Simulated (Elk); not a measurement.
Core-level binding energy of Ti in TiRu

```
Ti Ru
1.0
     0.00000    3.06700    3.06700
     3.06700    0.00000    3.06700
     3.06700    3.06700    0.00000
Ti Ru
2 2
Direct
  0.25000 0.25000 0.25000
  0.75000 0.75000 0.75000
  0.00000 0.00000 0.00000
  0.50000 0.50000 0.50000
```

The cell is entry 1527977 of the Crystallography Open Database, unrelaxed.

Computed with Elk 11.2.3 (with local patches); functional PBE, scalar-relativistic. Settings: a Γ-centred 7×7×7 k mesh, Fermi–Dirac smearing of 0.082 eV, R·Kmax = 7, lmax = 8, sphere radii Ti 2.28, Ru 2.47 bohr, no spin polarisation. Methods: all-electron APW+lo with Dirac cores.

Elk's basis wasn't converged run by run.

Part or all of an electron is taken from a core state of atom 1 (Ti) and put into the lowest empty bands, so the cell stays neutral. The hole repeats at 4.3 Å and is shared by both spins, which makes its energy higher than that of a spin-polarised hole, most of all for deep s shells.

| hole | ground-state level below the Fermi level (eV) | ΔE per electron (eV) | level below the new Fermi level (eV) | valence charge drawn into the sphere (e) |
| --- | --- | --- | --- | --- |
| 0.50 in 2p3/2 | 436.93 | 445.73 | 454.46 | 0.583 |
| 0.75 in 2p3/2 | 436.93 | 450.05 | 462.86 | 0.887 |
| 1.00 in 2p3/2 | 436.93 | 454.29 | 471.11 | ? |

**Question.** What belongs in the row "1.00 in 2p3/2", column "valence charge drawn into the sphere (e)"?

**Answer.** 1.193.

**Question.** Which two entries should agree by Slater's transition-state argument, and do they?

**Answer.** The level at half a hole and the energy of the whole hole: 454.46 against 454.29 eV, a difference of 0.17 eV. The whole hole costs 17.4 eV more than the depth of the ground-state level.

Run times: 4 timed runs behind this (inputs of 4 atoms) needed 13 to 18 s of wall time each, on one thread of Intel Xeon Platinum 8488C (Sapphire Rapids). Launch command: `OMP_NUM_THREADS=1 elk`. The hosts were shared with other jobs.
